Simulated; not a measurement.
Could B₂W exist in this structure?

Plane-wave DFT with scalar-relativistic PAW potentials. The crystal relaxes under PBE to P6/mmm with a = 3.020 Å, c = 3.366 Å, 8.86 Å³/atom. No spin polarisation.

Space group P6/mmm (No. 191). a = 3.020 Å, b = 3.020 Å, c = 3.366 Å, α = 90.00°, β = 90.00°, γ = 120.00°
```json
{"atom": "B", "site": "2d", "symmetry": "-6m2", "x": "0.3333", "y": "0.6667", "z": "0.5000"}
{"atom": "W", "site": "1a", "symmetry": "6/mmm", "x": "0.0000", "y": "0.0000", "z": "0.0000"}
```

Question: Test it against the elements, against displacements at the zone centre and against strain.

Answer:
- Energy over the elements: -0.081 eV/atom (PBE, standard states in the same functional, gases uncorrected)
- Optical modes at Γ: all 6 real, 234 to 875 cm⁻¹ (LDA, no gap at this level, so no LO-TO term)
- Least eigenvalue of the elastic tensor: 156 GPa (LDA, smearing 0.15 eV on a cell relaxed with it; where the run has no gap this value hangs on mesh and smearing)

It passes all three tests. So it is a local minimum against everything tried and bound against the elements. Modes at other wave vectors, other structures and decomposition into other compounds weren't tested here. The modes and the tensor belong to cells relaxed at their own level (8.53 Å³/atom for the tensor), not to the cell shown; modes and shear constants soften as a cell grows, so the larger cell shown may fail a test that the smaller one passes.

Spin-orbit coupling is left out, which matters for the bands of heavy elements.

Run times: 7 timed runs behind this took 0.82 s to 4.5 min of wall time each (median 3.5 s), on 1 to 8 threads of Arm Neoverse V1 or Arm Neoverse V2 (where recorded). Of these: PBE cell relaxation (3 atoms), 32 s on one thread; LDA phonon run, 90 s on one thread; LDA elastic-constant run (3 atoms), 4.5 min on one thread. This isn't a like-for-like benchmark. Some hosts were shared, and the program was a development build.
